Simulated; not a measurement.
NaCl (Fm-3m) from a database of computed structures, relaxed with r2SCAN: the symmetry is Fm-3m (No. 225, cubic); conventional cell a = 5.606 Å, 22.02 Å³ an atom. Na is surrounded by 6 Cl at 2.80 Å; Cl is surrounded by 6 Na at 2.80 Å. One-shot G0W0@PBE in a plane-wave code on a 6×6×6 mesh (contour deformation, no spin-orbit coupling), from a PBE gap of 5.179 eV over the mesh points (the G0W0 gap is direct on the mesh); the number N of bands summed and the screening cutoff rise together. Spin-unpolarised throughout; all numbers are computed.

```csv
N,cutoff (eV),1000/N,G0W0 gap (eV)
139,120,7.194,7.884
334,220,2.994,8.037
```

**Question.** Lay a straight line in 1000/N through these rows.

**Answer.** The slope is -0.0364 eV per unit of 1000/N and the intercept 8.146 eV.

**Question.** Predict the gap at N = 607 (300 eV).

**Answer.** 8.146 + (-0.0364) × 1.647 = 8.086 eV; the run gives 8.090 eV, +0.004 eV from the line.

**Question.** With that run's result added, what limit do the last two rows suggest?

**Answer.** Their slope is (8.090 − 8.037)/(1.647 − 2.994) = -0.0393, which meets 1/N = 0 at 8.15 eV, against 8.146 eV from the first line. The two lines nearly agree; the k mesh isn't extrapolated.

Time and hardware: 3 timed runs behind this (inputs of 2 atoms) took 18 to 32 s of wall time each, on one NVIDIA H100 GPU, with 2 threads of AMD EPYC 7R13 (Zen 3). The hosts were shared, so the times are rough. The program was a development build.
